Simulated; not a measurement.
# AlBO3: the cell at several levels of theory, part 2 of 2

Plane waves.

## Step 4: Relaxing with PBEsol

It starts from the cell of step 2.

File input.yaml:

```yaml
crystal:
  lattice:
    - [2.2525842393, 1.3005301169, 4.6403864569]
    - [-2.2525842393, 1.3005301169, 4.6403864569]
    - [0.0, -2.6010602339, 4.6403864569]
  atoms:
    - { symbol: Al, position: [0.5, 0.5, 0.5] }
    - { symbol: Al, position: [0.0, 0.0, 0.0] }
    - { symbol: B, position: [0.75, 0.75, 0.75] }
    - { symbol: B, position: [0.25, 0.25, 0.25] }
    - { symbol: O, position: [0.75, 0.4423093123, 0.0576906877] }
    - { symbol: O, position: [0.4423093123, 0.0576906877, 0.75] }
    - { symbol: O, position: [0.9423093123, 0.25, 0.5576906877] }
    - { symbol: O, position: [0.25, 0.5576906877, 0.9423093123] }
    - { symbol: O, position: [0.5576906877, 0.9423093123, 0.25] }
    - { symbol: O, position: [0.0576906877, 0.75, 0.4423093123] }
kpoints:
  mp_grid: { grid: [6, 6, 6] }
hamiltonian:
  xc: pbesol
scf:
  occupations: { method: fermi_dirac, width: 0.02 }
relax:
  f_tol: 0.005
  cell: {}
```

Started as:

```
$ dft run input.yaml --threads 4 --pin off --max-ram 6451MiB --backend cpu --events-out ev --progress --plain --runs-dir out
```

What it wrote:

```text
Warning: RAYON_NUM_THREADS=4 ignored (pool sized by the plan → 4); use --threads N
Engine: dft, x86_64-unknown-linux-gnu
Pseudopotentials: kind: paw
Pseudopotential: Al, paw, valence charge 3, recommended cutoff 420 eV (normal), Al.paw
Pseudopotential: B, paw, valence charge 3, recommended cutoff 420 eV (normal), B.paw
Pseudopotential: O, paw, valence charge 6, recommended cutoff 420 eV (normal), O.paw
Functional definition: PBEsol
  exchange = pbesol_x
  correlation = pbesol_c
Crystal: 10 atoms, lattice volume = 81.566 Å³
Basis set: ecut = 420 eV, 1605 PW (Γ), exchange–correlation on 72×72×72 points (8 copies of the dense FFT grid, shifted against one another)
Bands: 34, of which v1, the nominal top of the filled ones, is band 24 counted from 1 (23 counted from 0)
Symmetry: 12 space group operations
Space group: R-3c (ITA 167), of the structure as read, at distance tolerance 4.3e-5 Å
k-points: 32 of 216
Non-local potential: Al, projectors of the file, l = 0: 2, l = 1: 2, l = 2: 1
Non-local potential: B, projectors of the file, l = 0: 2, l = 1: 2, l = 2: 1
Non-local potential: O, projectors of the file, l = 0: 2, l = 1: 2, l = 2: 1
PAW form: soft (Blöchl's): semilocal exchange-correlation on the pseudo side does not see the compensation charge
PAW frozen core: Al, regenerated for the run's functional, and the local potential with it (the file was generated under x = pbe(κ = 0.804, μ = 0.2195149727645171), c = pbe(β = 0.06672455060314922))
PAW frozen core: B, regenerated for the run's functional, and the local potential with it (the file was generated under x = pbe(κ = 0.804, μ = 0.2195149727645171), c = pbe(β = 0.06672455060314922))
PAW frozen core: O, regenerated for the run's functional, and the local potential with it (the file was generated under x = pbe(κ = 0.804, μ = 0.2195149727645171), c = pbe(β = 0.06672455060314922))
PAW one-centre angular grid: Al, 110 points (default); XC on 64 Gauss nodes
PAW one-centre angular grid: B, 110 points (default); XC on 64 Gauss nodes
PAW one-centre angular grid: O, 110 points (default); XC on 64 Gauss nodes
Initial density: superposition of atomic densities (neutral atoms: chi_scale 0, normalization atom), corrected by the library's trained network
Initial wavefunctions: pseudopotential atomic-orbital guess
Functional: x = pbesol(κ = 0.804, μ = 0.12345679012345678), c = pbesol(β = 0.046)
SCF iter   1: F=—  HF=-4731.996722 eV  |F-HF|=—  |Δ(HF+E_count)|=         —  Δρ=1.45e-2  dr2=1.26e-1  ethr=1.77e-3  ⟨swp⟩=7.1  Hψ=5430  notcnv=0  defer=5
preconditioner: auto → Resta (q_TF=auto, 2.498 Å⁻¹)  ε∞=3.7  [insulator: Δε(μ)=5.611 eV  Ē_g=17.416 eV  σ=0.020 eV  W_gap=1.00  n_scr=20 (ndim 8)  ℏωp=28.5 eV  f_vac=0.000  D(μ)=0.00/eV (n_scr^D=0)  ε∞_Penn≈3.7]
SCF iter   2: F=—  HF=-4731.959717 eV  |F-HF|=—  |Δ(HF+E_count)|=   3.70e-2  Δρ=2.11e-3  dr2=2.80e-3  ethr=2.62e-4  ⟨swp⟩=2.1  Hψ=2035  notcnv=0  defer=120
SCF iter   3: F=—  HF=-4731.959665 eV  |F-HF|=—  |Δ(HF+E_count)|=   5.22e-5  Δρ=1.09e-3  dr2=6.86e-4  ethr=5.82e-6  ⟨swp⟩=2.8  Hψ=1598  notcnv=0  defer=120
SCF iter   4: F=—  HF=-4731.959693 eV  |F-HF|=—  |Δ(HF+E_count)|=   2.80e-5  Δρ=1.43e-4  dr2=9.10e-6  ethr=1.43e-6  ⟨swp⟩=2.9  Hψ=1886  notcnv=0  defer=120
SCF iter   5: F=—  HF=-4731.959712 eV  |F-HF|=—  |Δ(HF+E_count)|=   1.97e-5  Δρ=1.98e-5  dr2=2.04e-7  ethr=1.90e-8  ⟨swp⟩=2.0  Hψ=1736  notcnv=0  defer=120
SCF iter   6: F=-4731.959713 eV  HF=-4731.959713 eV  |F-HF|=1.01e-10  |Δ(HF+E_count)|=   1.86e-7  Δρ=3.03e-6  dr2=6.66e-9  ethr=2.08e-10  ⟨swp⟩=4.0  Hψ=3328  notcnv=0
SCF 1 converged in 6 iterations: F = -4731.959713 eV  dr2 = 6.66e-9
relax step   1: F+E_penalty+E_count = -4731.95971251 eV  Δ(F+E_penalty+E_count) = +0.000e0 eV  max|allowed force component| = 5.445e-3 eV/Å  Δτ_max = 0.0000 Å  P = -5.244 GPa  Ω = 81.566 Å³  (6 SCF iters, dr2 threshold 1.00e-7 eV, accepted)
Crystal: 10 atoms, lattice volume = 80.408 Å³
Basis set: ecut = 420 eV, 1587 PW (Γ), exchange–correlation on 72×72×72 points (8 copies of the dense FFT grid, shifted against one another)
Initial density: handed on by an earlier stage of this run
Initial wavefunctions: those handed on with the density
iter 1 solved again at ethr=8.98e-6 eV; its pass at ethr=3.10e-3 eV (dr2=4.31e-3 eV) is discarded
SCF iter   1: F=—  HF=-4731.994645 eV  |F-HF|=—  |Δ(HF+E_count)|=         —  Δρ=2.61e-3  dr2=4.52e-3  ethr=8.98e-6  ⟨swp⟩=3.1  Hψ=5114  notcnv=0
preconditioner: auto → Resta (q_TF=auto, 2.504 Å⁻¹)  ε∞=3.6  [insulator: Δε(μ)=5.826 eV  Ē_g=17.662 eV  σ=0.020 eV  W_gap=1.00  n_scr=20 (ndim 8)  ℏωp=28.7 eV  f_vac=0.000  D(μ)=0.00/eV (n_scr^D=0)  ε∞_Penn≈3.6]
SCF iter   2: F=—  HF=-4731.993373 eV  |F-HF|=—  |Δ(HF+E_count)|=   1.27e-3  Δρ=8.42e-4  dr2=4.47e-4  ethr=8.98e-6  ⟨swp⟩=2.0  Hψ=1963  notcnv=0
SCF iter   3: F=—  HF=-4731.993339 eV  |F-HF|=—  |Δ(HF+E_count)|=   3.39e-5  Δρ=3.96e-4  dr2=1.13e-4  ethr=9.31e-7  ⟨swp⟩=1.0  Hψ=1088  notcnv=0
SCF iter   4: F=—  HF=-4731.993342 eV  |F-HF|=—  |Δ(HF+E_count)|=   3.41e-6  Δρ=6.12e-5  dr2=2.35e-6  ethr=2.35e-7  ⟨swp⟩=2.0  Hψ=1856  notcnv=0
SCF iter   5: F=-4731.993343 eV  HF=-4731.993343 eV  |F-HF|=9.12e-9  |Δ(HF+E_count)|=   1.05e-6  Δρ=1.03e-5  dr2=6.17e-8  ethr=2.08e-9  ⟨swp⟩=4.0  Hψ=3278  notcnv=0
SCF 2 converged in 5 iterations: F = -4731.993343 eV  dr2 = 6.17e-8
relax step   2: F+E_penalty+E_count = -4731.99334309 eV  Δ(F+E_penalty+E_count) = -3.363e-2 eV  max|allowed force component| = 5.435e-2 eV/Å  Δτ_max = 0.0001 Å  P = -2.430 GPa  Ω = 80.408 Å³  energy of the carried Pulay correction = +7.144e-3 eV  (5 SCF iters, dr2 threshold 1.00e-6 eV, accepted)
Crystal: 10 atoms, lattice volume = 79.470 Å³
Basis set: ecut = 420 eV, 1563 PW (Γ), exchange–correlation on 72×72×72 points (8 copies of the dense FFT grid, shifted against one another)
iter 1 solved again at ethr=7.99e-6 eV; its pass at ethr=3.10e-3 eV (dr2=3.83e-3 eV) is discarded
SCF iter   1: F=—  HF=-4732.008297 eV  |F-HF|=—  |Δ(HF+E_count)|=         —  Δρ=2.48e-3  dr2=4.02e-3  ethr=7.99e-6  ⟨swp⟩=2.9  Hψ=4678  notcnv=0
preconditioner: auto → Resta (q_TF=auto, 2.508 Å⁻¹)  ε∞=3.6  [insulator: Δε(μ)=5.859 eV  Ē_g=17.796 eV  σ=0.020 eV  W_gap=1.00  n_scr=20 (ndim 8)  ℏωp=28.9 eV  f_vac=0.000  D(μ)=0.00/eV (n_scr^D=0)  ε∞_Penn≈3.6]
SCF iter   2: F=—  HF=-4732.007109 eV  |F-HF|=—  |Δ(HF+E_count)|=   1.19e-3  Δρ=8.23e-4  dr2=3.59e-4  ethr=7.99e-6  ⟨swp⟩=2.0  Hψ=1967  notcnv=0
SCF iter   3: F=—  HF=-4732.007044 eV  |F-HF|=—  |Δ(HF+E_count)|=   6.51e-5  Δρ=3.81e-4  dr2=9.58e-5  ethr=7.48e-7  ⟨swp⟩=1.0  Hψ=1088  notcnv=0
SCF iter   4: F=—  HF=-4732.007030 eV  |F-HF|=—  |Δ(HF+E_count)|=   1.45e-5  Δρ=5.15e-5  dr2=1.31e-6  ethr=2.00e-7  ⟨swp⟩=2.0  Hψ=1856  notcnv=0
SCF iter   5: F=-4732.007030 eV  HF=-4732.007030 eV  |F-HF|=1.32e-8  |Δ(HF+E_count)|=   5.22e-7  Δρ=7.34e-6  dr2=3.79e-8  ethr=2.08e-9  ⟨swp⟩=4.0  Hψ=2916  notcnv=0
SCF 3 converged in 5 iterations: F = -4732.007030 eV  dr2 = 3.79e-8
relax step   3: F+E_penalty+E_count = -4732.00703027 eV  Δ(F+E_penalty+E_count) = -1.369e-2 eV  max|allowed force component| = 2.340e-2 eV/Å  Δτ_max = 0.0045 Å  P = +0.253 GPa  Ω = 79.470 Å³  energy of the carried Pulay correction = +1.300e-2 eV  (5 SCF iters, dr2 threshold 1.00e-6 eV, accepted)
Crystal: 10 atoms, lattice volume = 79.517 Å³
iter 1 solved again at ethr=5.37e-8 eV; its pass at ethr=3.10e-3 eV (dr2=2.58e-5 eV) is discarded
SCF iter   1: F=—  HF=-4732.006827 eV  |F-HF|=—  |Δ(HF+E_count)|=         —  Δρ=2.18e-4  dr2=2.79e-5  ethr=5.37e-8  ⟨swp⟩=2.1  Hψ=4354  notcnv=0
preconditioner: auto → Resta (q_TF=auto, 2.508 Å⁻¹)  ε∞=3.6  [insulator: Δε(μ)=5.828 eV  Ē_g=17.774 eV  σ=0.020 eV  W_gap=1.00  n_scr=20 (ndim 8)  ℏωp=28.9 eV  f_vac=0.000  D(μ)=0.00/eV (n_scr^D=0)  ε∞_Penn≈3.6]
SCF iter   2: F=—  HF=-4732.006833 eV  |F-HF|=—  |Δ(HF+E_count)|=   6.18e-6  Δρ=8.23e-5  dr2=3.70e-6  ethr=5.37e-8  ⟨swp⟩=2.1  Hψ=1646  notcnv=0
SCF iter   3: F=—  HF=-4732.006832 eV  |F-HF|=—  |Δ(HF+E_count)|=   1.27e-6  Δρ=2.68e-5  dr2=4.49e-7  ethr=7.71e-9  ⟨swp⟩=2.5  Hψ=1908  notcnv=0
SCF iter   4: F=-4732.006832 eV  HF=-4732.006832 eV  |F-HF|=2.37e-9  |Δ(HF+E_count)|=   1.17e-7  Δρ=5.74e-6  dr2=2.44e-8  ethr=8.31e-10  ⟨swp⟩=4.0  Hψ=3255  notcnv=0
SCF 4 converged in 4 iterations: F = -4732.006832 eV  dr2 = 2.44e-8
relax step   4: F+E_penalty+E_count = -4732.00683202 eV  Δ(F+E_penalty+E_count) = +1.983e-4 eV  max|allowed force component| = 5.683e-3 eV/Å  Δτ_max = 0.0001 Å  P = +0.020 GPa  Ω = 79.517 Å³  energy of the carried Pulay correction = +1.271e-2 eV  (4 SCF iters, dr2 threshold 3.99e-7 eV, accepted)
Crystal: 10 atoms, lattice volume = 79.520 Å³
iter 1 solved again at ethr=2.01e-9 eV; its pass at ethr=3.10e-3 eV (dr2=9.65e-7 eV) is discarded
SCF iter   1: F=—  HF=-4732.006805 eV  |F-HF|=—  |Δ(HF+E_count)|=         —  Δρ=3.34e-5  dr2=9.41e-7  ethr=2.01e-9  ⟨swp⟩=1.9  Hψ=3492  notcnv=0
preconditioner: auto → Resta (q_TF=auto, 2.508 Å⁻¹)  ε∞=3.6  [insulator: Δε(μ)=5.828 eV  Ē_g=17.774 eV  σ=0.020 eV  W_gap=1.00  n_scr=20 (ndim 8)  ℏωp=28.8 eV  f_vac=0.000  D(μ)=0.00/eV (n_scr^D=0)  ε∞_Penn≈3.6]
SCF iter   2: F=—  HF=-4732.006819 eV  |F-HF|=—  |Δ(HF+E_count)|=   1.49e-5  Δρ=1.46e-5  dr2=1.72e-7  ethr=1.96e-9  ⟨swp⟩=2.1  Hψ=1665  notcnv=0
SCF iter   3: F=—  HF=-4732.006819 eV  |F-HF|=—  |Δ(HF+E_count)|=   5.78e-8  Δρ=2.80e-6  dr2=4.77e-9  ethr=3.57e-10  ⟨swp⟩=2.0  Hψ=1642  notcnv=0
SCF iter   4: F=-4732.006819 eV  HF=-4732.006819 eV  |F-HF|=1.80e-10  |Δ(HF+E_count)|=  3.80e-10  Δρ=1.14e-6  dr2=5.79e-10  ethr=4.21e-12  ⟨swp⟩=4.0  Hψ=3330  notcnv=0
SCF 5 converged in 4 iterations: F = -4732.006819 eV  dr2 = 5.79e-10
relax step   5: F+E_penalty+E_count = -4732.00681939 eV  Δ(F+E_penalty+E_count) = +1.262e-5 eV  max|allowed force component| = 6.438e-4 eV/Å  Δτ_max = 0.0001 Å  P = +0.000 GPa  Ω = 79.520 Å³  energy of the carried Pulay correction = +1.269e-2 eV  (4 SCF iters, dr2 threshold 2.02e-9 eV, accepted)
Initial wavefunctions: pseudopotential atomic-orbital guess (no wavefunctions were taken with the density)
iter 1 solved again at ethr=4.14e-8 eV; its pass at ethr=3.10e-3 eV (dr2=1.99e-5 eV) is discarded
SCF iter   1: F=—  HF=-4731.995534 eV  |F-HF|=—  |Δ(HF+E_count)|=         —  Δρ=2.54e-4  dr2=7.07e-6  ethr=4.14e-8  ⟨swp⟩=3.5  Hψ=8800  notcnv=0
SCF iter   2: F=—  HF=-4731.995555 eV  |F-HF|=—  |Δ(HF+E_count)|=   2.11e-5  Δρ=1.22e-4  dr2=1.65e-6  ethr=1.47e-8  ⟨swp⟩=2.0  Hψ=1642  notcnv=0
SCF iter   3: F=—  HF=-4731.995558 eV  |F-HF|=—  |Δ(HF+E_count)|=   2.80e-6  Δρ=3.25e-5  dr2=1.10e-7  ethr=3.43e-9  ⟨swp⟩=2.0  Hψ=1853  notcnv=0
SCF iter   4: F=—  HF=-4731.995558 eV  |F-HF|=—  |Δ(HF+E_count)|=   1.76e-7  Δρ=1.77e-6  dr2=8.80e-10  ethr=2.28e-10  ⟨swp⟩=2.0  Hψ=1690  notcnv=0
SCF iter   5: F=-4731.995558 eV  HF=-4731.995558 eV  |F-HF|=8.19e-12  |Δ(HF+E_count)|=  7.50e-10  Δρ=2.24e-7  dr2=1.30e-11  ethr=1.00e-12  ⟨swp⟩=4.8  Hψ=3565  notcnv=0
SCF 6 converged in 5 iterations: F = -4731.995558 eV  dr2 = 1.30e-11
relax step   6: F+E_penalty+E_count = -4731.99555840 eV  Δ(F+E_penalty+E_count) = +1.126e-2 eV  max|allowed force component| = 1.095e-5 eV/Å  Δτ_max = 0.0000 Å  P = -0.249 GPa  Ω = 79.520 Å³  stress off target by 2.51e-1 GPa  SCF on the basis re-selected at this cell (its energy is not comparable with the rows above)  (5 SCF iters)
basis re-selected at this cell: Δ(F+E_penalty+E_count) = +1.126e-2 eV, ΔP = -0.250 GPa vs the last step (what re-selecting the basis moved, of the pressure what is left beyond the Pulay correction that the steps carried, after the strain that the cell walked since its last selection, with what the two solves' SCF thresholds leave and, on support functions, any second-order correction that the steps lacked; it is no measure of the basis error at this ecutwfc). This SCF's stress stands 2.51e-1 GPa from its target on what of the cell is left free (relax.cell.stress_tol is 5.00e-2 GPa) and its largest allowed force component is 1.09e-5 eV/Å (relax.f_tol is 5.00e-3 eV/Å): not within both, so this SCF does not close the relaxation
Crystal: 10 atoms, lattice volume = 79.430 Å³
iter 1 solved again at ethr=6.35e-8 eV; its pass at ethr=3.10e-3 eV (dr2=3.05e-5 eV) is discarded
SCF iter   1: F=—  HF=-4731.996192 eV  |F-HF|=—  |Δ(HF+E_count)|=         —  Δρ=2.15e-4  dr2=3.10e-5  ethr=6.35e-8  ⟨swp⟩=2.0  Hψ=4040  notcnv=0
preconditioner: auto → Resta (q_TF=auto, 2.509 Å⁻¹)  ε∞=3.6  [insulator: Δε(μ)=5.832 eV  Ē_g=17.787 eV  σ=0.020 eV  W_gap=1.00  n_scr=20 (ndim 8)  ℏωp=28.9 eV  f_vac=0.000  D(μ)=0.00/eV (n_scr^D=0)  ε∞_Penn≈3.6]
SCF iter   2: F=—  HF=-4731.996199 eV  |F-HF|=—  |Δ(HF+E_count)|=   6.46e-6  Δρ=6.65e-5  dr2=2.57e-6  ethr=6.35e-8  ⟨swp⟩=2.0  Hψ=1650  notcnv=0
SCF iter   3: F=—  HF=-4731.996198 eV  |F-HF|=—  |Δ(HF+E_count)|=   3.92e-7  Δρ=3.27e-5  dr2=7.32e-7  ethr=5.34e-9  ⟨swp⟩=1.0  Hψ=1088  notcnv=0
SCF iter   4: F=-4731.996198 eV  HF=-4731.996198 eV  |F-HF|=4.06e-9  |Δ(HF+E_count)|=   3.96e-8  Δρ=4.16e-6  dr2=9.79e-9  ethr=3.29e-10  ⟨swp⟩=2.0  Hψ=3840  notcnv=0
SCF 7 converged in 4 iterations: F = -4731.996198 eV  dr2 = 9.79e-9
relax step   7: F+E_penalty+E_count = -4731.99619818 eV  Δ(F+E_penalty+E_count) = -6.398e-4 eV  max|allowed force component| = 1.784e-3 eV/Å  Δτ_max = 0.0002 Å  P = -0.011 GPa  Ω = 79.430 Å³  energy of the carried Pulay correction = +5.690e-4 eV  (4 SCF iters, dr2 threshold 1.58e-7 eV, accepted)
iter 1 solved again at ethr=3.16e-8 eV; its pass at ethr=3.10e-3 eV (dr2=1.52e-5 eV) is discarded
SCF iter   1: F=—  HF=-4731.995672 eV  |F-HF|=—  |Δ(HF+E_count)|=         —  Δρ=1.20e-5  dr2=2.36e-8  ethr=3.16e-8  ⟨swp⟩=3.6  Hψ=8859  notcnv=0
preconditioner: auto → Resta (q_TF=auto, 2.509 Å⁻¹)  ε∞=3.6  [insulator: Δε(μ)=5.830 eV  Ē_g=17.786 eV  σ=0.020 eV  W_gap=1.00  n_scr=20 (ndim 8)  ℏωp=28.9 eV  f_vac=0.000  D(μ)=0.00/eV (n_scr^D=0)  ε∞_Penn≈3.6]
SCF iter   2: F=—  HF=-4731.995685 eV  |F-HF|=—  |Δ(HF+E_count)|=   1.29e-5  Δρ=5.89e-6  dr2=8.00e-9  ethr=4.92e-11  ⟨swp⟩=2.0  Hψ=1788  notcnv=0
SCF iter   3: F=—  HF=-4731.995685 eV  |F-HF|=—  |Δ(HF+E_count)|=   7.33e-9  Δρ=1.78e-6  dr2=1.18e-9  ethr=1.67e-11  ⟨swp⟩=2.3  Hψ=1880  notcnv=0
SCF iter   4: F=-4731.995685 eV  HF=-4731.995685 eV  |F-HF|=7.28e-12  |Δ(HF+E_count)|=  3.16e-10  Δρ=3.21e-7  dr2=7.64e-11  ethr=1.00e-12  ⟨swp⟩=3.0  Hψ=4253  notcnv=0
SCF 8 converged in 4 iterations: F = -4731.995685 eV  dr2 = 7.64e-11
relax step   8: F+E_penalty+E_count = -4731.99568528 eV  Δ(F+E_penalty+E_count) = +5.129e-4 eV  max|allowed force component| = 1.808e-3 eV/Å  Δτ_max = 0.0000 Å  P = -0.017 GPa  Ω = 79.430 Å³  stress off target by 1.69e-2 GPa  SCF on the basis re-selected at this cell (its energy is not comparable with the rows above)  (4 SCF iters)
basis re-selected at this cell: Δ(F+E_penalty+E_count) = +5.129e-4 eV, ΔP = -0.006 GPa vs the last step (what re-selecting the basis moved, of the pressure what is left beyond the Pulay correction that the steps carried, after the strain that the cell walked since its last selection, with what the two solves' SCF thresholds leave and, on support functions, any second-order correction that the steps lacked; it is no measure of the basis error at this ecutwfc). This SCF's stress stands 1.69e-2 GPa from its target on what of the cell is left free (relax.cell.stress_tol is 5.00e-2 GPa) and its largest allowed force component is 1.81e-3 eV/Å (relax.f_tol is 5.00e-3 eV/Å): within both
SCF converged after 4 iterations
Free energy (F): -4731.995685 eV
Harris-Foulkes:  -4731.995685 eV  (|F-HF|=7.28e-12)
Internal energy: -4731.995685 eV  (E = F + TS)
E sigma→0 (E₀):  -4731.995685 eV
Fermi energy:    10.105288 eV
--- Per-component energies (eV) ---
  E_band       = -4.353939
  E_kinetic    = 1217.384527
  E_local      = -2068.103080  (includes V_loc(G=0)·N_el)
  E_nonlocal   = 332.580939
  E_hartree    = 723.694459
  E_xc         = -583.798670
  E_vxc        = -700.963292  (∫ρ·V_xc dr)
  E_paw        = -1979.373666  (= ΣΔE_a)
  E_vpaw       = -232.657246  (= ΣTr[D̂ρ^β])
  E_aug_tail   = 0.015296  (compensation charges beyond the density's cutoff)
  E_ewald      = -2374.674919
  E_core_change = 0.279427  (= ΣΔE_core)
  E_smearing   = -0.000000  (= −TS)
  E_closure    = 0.000000  (closes the sum)
  Σ components = -4731.995685   (vs F -4731.995685, Δ=0.00e0)
--- Forces (eV/Å), atoms counted from 1 ---
  atom   1  Al     0.00000000    -0.00000000     0.00000000
  atom   2  Al    -0.00000000    -0.00000000     0.00000000
  atom   3  B      0.00000000     0.00000000    -0.00000000
  atom   4  B     -0.00000000    -0.00000000     0.00000000
  atom   5  O     -0.00090385     0.00156551     0.00000000
  atom   6  O      0.00180769    -0.00000000     0.00000000
  atom   7  O      0.00090385     0.00156551     0.00000000
  atom   8  O      0.00090385    -0.00156551    -0.00000000
  atom   9  O     -0.00180769     0.00000000    -0.00000000
  atom  10  O     -0.00090385    -0.00156551    -0.00000000
  max |Σ_I F_I| component: 6.07e-18 eV/Å
--- Stress (GPa, compression-positive) ---
       -0.016807       0.000000      -0.000000
        0.000000      -0.016807       0.000000
       -0.000000       0.000000      -0.016901
  P = ⅓ Tr σ = -0.0168 GPa (-0.168 kbar)
--- Relaxed structure (6 steps of the walk, 6 accepted, 2 SCFs on fresh bases) ---
  F+E_penalty+E_count = -4731.99568528 eV   max|allowed force component| = 1.808e-3 eV/Å   (the final SCF, on the basis selected at the relaxed cell)
  cell:  # Å, volume = 79.4304 Å³
    - [2.2376467101903263, 1.2919059304632177, 4.579446729511238]
    - [-2.2376467101903263, 1.2919059304632177, 4.579446729511238]
    - [9.242877221316251e-35, -2.583811860975779, 4.5794467294973185]
  atoms:
    - { symbol: Al, position: [0.5, 0.5, 0.49999999999999994] }
    - { symbol: Al, position: [-1.8442366694770778e-20, 1.931076431830992e-20, -8.68397623677789e-22] }
    - { symbol: B, position: [0.75, 0.75, 0.75] }
    - { symbol: B, position: [0.25, 0.25, 0.24999999999999997] }
    - { symbol: O, position: [0.75, 0.4412486880992441, 0.05875131190075589] }
    - { symbol: O, position: [0.4412486880992441, 0.05875131190075594, 0.75] }
    - { symbol: O, position: [0.9412486880992441, 0.25000000000000006, 0.5587513119007558] }
    - { symbol: O, position: [0.25, 0.5587513119007558, 0.9412486880992439] }
    - { symbol: O, position: [0.5587513119007558, 0.9412486880992441, 0.24999999999999983] }
    - { symbol: O, position: [0.05875131190075594, 0.75, 0.44124868809924406] }
```

Run time: 21 s. Hardware: 4 threads of Intel Xeon at 2.50GHz (Skylake/Cascade Lake), shared host; peak memory 0.46 GiB.

Ionic steps:

```tsv
step	energy change (meV/atom)	largest force (eV/Å)	pressure (GPa)	volume (Å³/atom)
1	0.0	0.0054	-5.24	8.157
2	-3.4	0.0544	-2.43	8.041
3	-4.7	0.0234	0.25	7.947
4	-4.7	0.0057	0.02	7.952
5	-4.7	0.0006	0.00	7.952
6	-3.6	0.0000	-0.25	7.952
7	-3.6	0.0018	-0.01	7.943
8	-3.6	0.0018	-0.02	7.943
```

Steps 6, 8 solve the same cell on a plane-wave basis chosen anew, so the energy can jump there without a move.

The table lists every geometry solved, with passes on a fresh basis, whose energies don't compare exactly with the rows above.

|  | before | after | change |
| --- | --- | --- | --- |
| a (Å) | 4.505 | 4.475 | -0.66 % |
| c (Å) | 13.921 | 13.738 | -1.31 % |
| volume (Å³/atom) | 8.157 | 7.943 | -2.62 % |
| shortest distance (Å) | 1.386 | 1.382 | -0.32 % |
| space group | R-3c | R-3c | same |

## Step 5: Results

This closing draws on all 2 parts.

```
 level  a (Å)   c (Å)  volume (Å³/atom)  space group  SCF geometries
   PBE  4.505  13.921             8.157         R-3c               6
r2SCAN  4.465  13.752             7.913         R-3c               6
PBEsol  4.475  13.738             7.943         R-3c               8
```

From the start to the first minimum the volume moved by +0.1 %. r2SCAN gives the smallest cell and PBE the largest; they differ by 3.1 % in volume, a mean of 1.0 % in length.
